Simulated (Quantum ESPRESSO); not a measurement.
The system is CeO2.

```
Ce O
1.0
     0.00000    2.70365    2.70365
     2.70365    0.00000    2.70365
     2.70365    2.70365    0.00000
Ce O
1 2
Direct
  0.00000 0.00000 0.00000
  0.75000 0.75000 0.75000
  0.25000 0.25000 0.25000
```

Base run:

| Property | Result |
| --- | --- |
| Program | Quantum ESPRESSO 7.5 |
| Functional | PBE |
| Potentials or basis | JTH 2.0 PBE |
| Cutoff | 707 eV |
| Density cutoff | 4245 eV |
| k mesh | 8 × 8 × 8 |
| Occupations | fermi-dirac, width 0.05 eV |
| Spin | collinear spin, ferromagnetic start |
| Starting moments | [1.0, 0.0, 0.0] μB |

Its results: band gap on the k mesh 1.95 eV, indirect (least direct gap 2.06 eV); pressure 8.7 GPa; net moment 0.00 μB per cell; electronic dielectric tensor (diagonal) 7.84.

Task: The run is repeated on the same cell with these changes: k mesh from 8 × 8 × 8 to 6 × 6 × 6. What comes out?

Result: Band gap on the k mesh 2.07 eV, indirect (least direct gap 2.15 eV); pressure 8.7 GPa; net moment 0.00 μB per cell; electronic dielectric tensor (diagonal) 7.84.

Caveats: the cell is more than 3 GPa from zero pressure, which shifts response properties; the magnetic or orbital state may not be the lowest; on a mesh that holds Γ this program's dielectric tensor can be off by some percent beyond the error of the mesh; spin-orbit coupling is left out, which moves the levels of the heavy elements; without U or exact exchange the f levels are misplaced, which can shift volumes.

A k mesh can miss the band edges.

Cost: of two timed runs behind this (inputs of 3 atoms), the shorter took 7.9 min of wall time and the longer 12 min, on one thread of Arm Neoverse V2. The hosts were shared with other jobs.
